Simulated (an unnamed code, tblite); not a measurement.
LaAs: GFN2-xTB, run from Python

These are simulated results from tblite 0.8.0, not measurements. The cell began as a measured structure and was relaxed with r2SCAN in plane waves (unnamed code). All runs are without spin polarisation.

Space group Fm-3m (No. 225), cubic; a = 6.204 Å in the conventional setting, 29.85 Å³ an atom. Around La lie 6 As at 3.10 Å; around As lie 6 La at 3.10 Å.

tblite solves periodic systems at the zone centre alone, so the script builds a cluster of 2×2×2 conventional cells (64 atoms), which folds in a coarse mesh of k points.

Input script:

```python
import json
from ase import Atoms
from ase.build import make_supercell
from ase.units import Bohr, GPa, Hartree
from tblite.interface import Calculator

atoms = Atoms(['La', 'As'],
              cell=[[0.0, 3.10202851, 3.10202851], [3.10202851, 0.0, 3.10202851], [3.10202851, 3.10202851, 0.0]],
              scaled_positions=[[0.5, 0.5, 0.5], [0.0, 0.0, 0.0]],
              pbc=True)
cluster = make_supercell(atoms, [[-2, 2, 2], [2, -2, 2], [2, 2, -2]])
calc = Calculator('GFN2-xTB', cluster.numbers, cluster.positions / Bohr, lattice=cluster.cell[:] / Bohr, periodic=cluster.pbc)
calc.set('temperature', 0.02 / Hartree)
calc.set('max-iter', 150)
res = calc.singlepoint()
levels = res.get('orbital-energies') * Hartree
nv = round(res.get('orbital-occupations').sum() / 2)
cells = len(cluster) // len(atoms)
out = {'energy_per_cell': res.get('energy') * Hartree / cells, 'homo': levels[nv - 1], 'lumo': levels[nv],
       'stress': (-res.get('virial') * Hartree / cluster.get_volume() / GPa).tolist(), 'charges': res.get('charges')[:len(atoms)].tolist(), 'electrons': 2 * nv / cells}
json.dump(out, open('results.json', 'w'))
for key, value in out.items():
    print(key, value)
```

Command: `python run.py`.

Output:

```
------------------------------------------------------------
  cycle        total energy    energy error   density error
------------------------------------------------------------
      1     -115.9821902910  -1.1619145E+02   2.4476315E-01
      2     -113.2791157709   2.7030745E+00   2.4469354E-01
      3     -116.9797831523  -3.7006674E+00   1.4903964E-01
      4     -117.5098784881  -5.3009534E-01   3.9556614E-02
      5     -99.97085862816   1.7539020E+01   3.7389980E-01
      6     -116.8354090867  -1.6864550E+01   7.6765422E-02
      7     -117.5355663497  -7.0015726E-01   2.1771701E-02
      8     -117.5027599751   3.2806375E-02   2.6652683E-02
      9     -117.5696417644  -6.6881789E-02   1.0750484E-02
     10     -117.5689657793   6.7598510E-04   1.0578106E-02
     11     -117.5616639560   7.3018232E-03   1.1860203E-02
     12     -117.5665029385  -4.8389825E-03   1.0280841E-02
     13     -117.5583139440   8.1889945E-03   1.3000989E-02
     14     -117.5610726825  -2.7587384E-03   1.2217686E-02
     15     -117.5691652685  -8.0925861E-03   7.4456824E-03
     16     -117.5615612572   7.6040114E-03   9.5992373E-03
     17     -117.5705888578  -9.0276006E-03   4.9858017E-03
     18     -117.5708920116  -3.0315374E-04   3.9916674E-03
     19     -117.5712179691  -3.2595752E-04   3.4659522E-03
     20     -117.5712138077   4.1614098E-06   3.2860345E-03
     21     -117.5712550060  -4.1198320E-05   3.2228817E-03
     22     -117.5712247951   3.0210904E-05   3.3728143E-03
     23     -117.5712299850  -5.1899108E-06   3.3187153E-03
     24     -117.5713010742  -7.1089167E-05   2.8632977E-03
     25     -117.5713775015  -7.6427350E-05   2.4282531E-03
     26     -117.5713723447   5.1568079E-06   2.4392918E-03
     27     -117.5713481963   2.4148429E-05   2.4475558E-03
     28     -117.5713606776  -1.2481284E-05   2.2279341E-03
     29     -117.5714968765  -1.3619890E-04   1.3475352E-03
     30     -117.5715197585  -2.2882009E-05   1.1511454E-03
     31     -117.5715330376  -1.3279069E-05   9.0379752E-04
     32     -117.5715545009  -2.1463357E-05   7.9181799E-04
     33     -117.5715491059   5.3949680E-06   8.2141104E-04
     34     -117.5715522343  -3.1283546E-06   7.8627234E-04
     35     -117.5715626193  -1.0384980E-05   6.6157928E-04
     36     -117.5715701391  -7.5198437E-06   5.4581779E-04
     37     -117.5715710643  -9.2515938E-07   5.2014404E-04
     38     -117.5715722090  -1.1447092E-06   5.1004810E-04
     39     -117.5715712178   9.9122963E-07   5.1534501E-04
     40     -117.5715722929  -1.0751326E-06   4.5334296E-04
     41     -117.5715745582  -2.2653022E-06   4.1277361E-04
     42     -117.5715749949  -4.3670032E-07   4.0965084E-04
     43     -117.5715743771   6.1783086E-07   4.1397015E-04
     44     -117.5715753843  -1.0072551E-06   4.0225164E-04
     45     -117.5715787479  -3.3635551E-06   3.6833612E-04
     46     -117.5715806542  -1.9062943E-06   3.4541172E-04
     47     -117.5715805989   5.5236455E-08   3.4385714E-04
     48     -117.5715809195  -3.2060447E-07   3.3823708E-04
     49     -117.5715810369  -1.1739685E-07   3.3414349E-04
     50     -117.5715810298   7.0991604E-09   3.3107684E-04
     51     -117.5715810056   2.4258696E-08   3.2663904E-04
     52     -117.5715810153  -9.7001021E-09   3.2603886E-04
     53     -117.5715809598   5.5504913E-08   3.2602455E-04
     54     -117.5715807799   1.7985190E-07   3.2316636E-04
     55     -117.5715805565   2.2339205E-07   3.2098632E-04
     56     -117.5715805512   5.3137512E-09   3.1861682E-04
     57     -117.5715801723   3.7892600E-07   3.2125112E-04
     58     -117.5715773078   2.8645174E-06   3.3359487E-04
     59     -117.5715766726   6.3515337E-07   3.4098871E-04
     60     -117.5715752106   1.4619796E-06   3.5548246E-04
     61     -117.5715748188   3.9178430E-07   3.5785311E-04
     62     -117.5715750189  -2.0005102E-07   3.5162211E-04
     63     -117.5715748412   1.7771254E-07   3.5341041E-04
     64     -117.5715743137   5.2750656E-07   3.5769886E-04
     65     -117.5715745144  -2.0069973E-07   3.5460768E-04
     66     -117.5715749464  -4.3204382E-07   3.4972816E-04
     67     -117.5715768173  -1.8708560E-06   3.3105446E-04
     68     -117.5715768463  -2.9064125E-08   3.3137042E-04
     69     -117.5715771194  -2.7305978E-07   3.2568401E-04
     70     -117.5715773841  -2.6468459E-07   3.2624267E-04
     71     -117.5715774996  -1.1553271E-07   3.2734949E-04
     72     -117.5715774377   6.1879575E-08   3.2668532E-04
     73     -117.5715770623   3.7545541E-07   3.2293273E-04
     74     -117.5715769208   1.4149691E-07   3.1966305E-04
     75     -117.5715770033  -8.2516223E-08   3.2378689E-04
     76     -117.5715766445   3.5880193E-07   3.2647738E-04
     77     -117.5715763235   3.2097384E-07   3.3494878E-04
     78     -117.5715767566  -4.3307919E-07   3.3116266E-04
     79     -117.5715772765  -5.1986612E-07   3.2529049E-04
     80     -117.5715772424   3.4103778E-08   3.2570443E-04
     81     -117.5715781870  -9.4464880E-07   3.1640205E-04
     82     -117.5715789061  -7.1910067E-07   3.0792238E-04
     83     -117.5715788604   4.5722658E-08   3.0856122E-04
     84     -117.5715787375   1.2290140E-07   3.1040023E-04
     85     -117.5715793606  -6.2309887E-07   3.0299802E-04
     86     -117.5715807119  -1.3512965E-06   2.8397040E-04
     87     -117.5715805982   1.1373102E-07   2.8662075E-04
     88     -117.5715808946  -2.9641950E-07   2.8154304E-04
     89     -117.5715814118  -5.1721464E-07   2.7052449E-04
     90     -117.5715813006   1.1121814E-07   2.7329207E-04
     91     -117.5715812279   7.2724589E-08   2.7463562E-04
     92     -117.5715814591  -2.3129358E-07   2.6696244E-04
     93     -117.5715812563   2.0286974E-07   2.7140795E-04
     94     -117.5715813427  -8.6405620E-08   2.6851968E-04
     95     -117.5715813532  -1.0477962E-08   2.6825407E-04
     96     -117.5715810562   2.9693265E-07   2.7252109E-04
     97     -117.5715809455   1.1076860E-07   2.7487570E-04
     98     -117.5715808509   9.4559212E-08   2.7638318E-04
     99     -117.5715809275  -7.6645520E-08   2.7381996E-04
    100     -117.5715808647   6.2826842E-08   2.7515081E-04
    101     -117.5715808795  -1.4761127E-08   2.7408618E-04
    102     -117.5715810023  -1.2283174E-07   2.7137228E-04
    103     -117.5715808580   1.4430250E-07   2.7358346E-04
    104     -117.5715811249  -2.6686807E-07   2.6914602E-04
    105     -117.5715812223  -9.7468757E-08   2.6724465E-04
    106     -117.5715813593  -1.3696426E-07   2.6430194E-04
    107     -117.5715813934  -3.4102911E-08   2.6355519E-04
    108     -117.5715835876  -2.1942041E-06   2.1309564E-04
    109     -117.5715835962  -8.5839957E-09   2.1289404E-04
    110     -117.5715854202  -1.8239533E-06   1.5851704E-04
    111     -117.5715856130  -1.9288250E-07   1.5177382E-04
    112     -117.5715856187  -5.6420788E-09   1.5159922E-04
    113     -117.5715859002  -2.8155750E-07   1.4108615E-04
    114     -117.5715859298  -2.9614171E-08   1.3988579E-04
    115     -117.5715861672  -2.3735475E-07   1.3009425E-04
    116     -117.5715862238  -5.6610261E-08   1.2764903E-04
    117     -117.5715868031  -5.7923648E-07   9.9242561E-05
    118     -117.5715868151  -1.2053206E-08   9.8565757E-05
    119     -117.5715872704  -4.5527248E-07   6.8477959E-05
    120     -117.5715873889  -1.1856538E-07   5.8087627E-05
    121     -117.5715873881   8.1739415E-10   5.8180601E-05
    122     -117.5715876146  -2.2652057E-07   2.9357646E-05
    123     -117.5715876187  -4.0557779E-09   2.8633543E-05
    124     -117.5715876601  -4.1408498E-08   1.9271009E-05
------------------------------------------------------------

energy_per_cell -99.97768304115581
homo -9.399518062092143
lumo -9.364142436198575
stress [[4.310777779229327, -2.505866537300753e-09, 4.069032746609906e-09], [-2.5058665185835797e-09, 4.3107777934689775, -4.651957439253522e-09], [4.069032756310509e-09, -4.6519574258582645e-09, 4.3107778388284395]]
charges [0.24461654367285313, -0.2446305814377231]
electrons 8.0
```

The cycle table is in hartree for the whole cluster, and the lines after it are in eV (the energy for one cell). The printed stress is in GPa and positive in compression, and the pressure is its mean diagonal.

GFN2-xTB gives a gap of 0.04 eV. On the same cell, plane-wave PBE (unnamed code, 8×8×8 k points and the special points) gives no gap (an overlap of 0.17 eV at the points read) and r2SCAN a gap of 0.08 eV; on shared hosts these took about 1.6 and 3.8 core-seconds on the 2-atom cell. Spin-orbit coupling, left out in all these runs, can cut or reorder the gap by tenths of an eV, up to about 1 eV with Pb or Bi.

The pressure on this cell is 4.3 GPa (positive in compression).

xTB was fitted mostly to molecules, and a small cluster samples few k points, so gaps, pressures and kinks along a curve can be far from a solid's.

The runs are scalar-relativistic, without spin-orbit coupling.
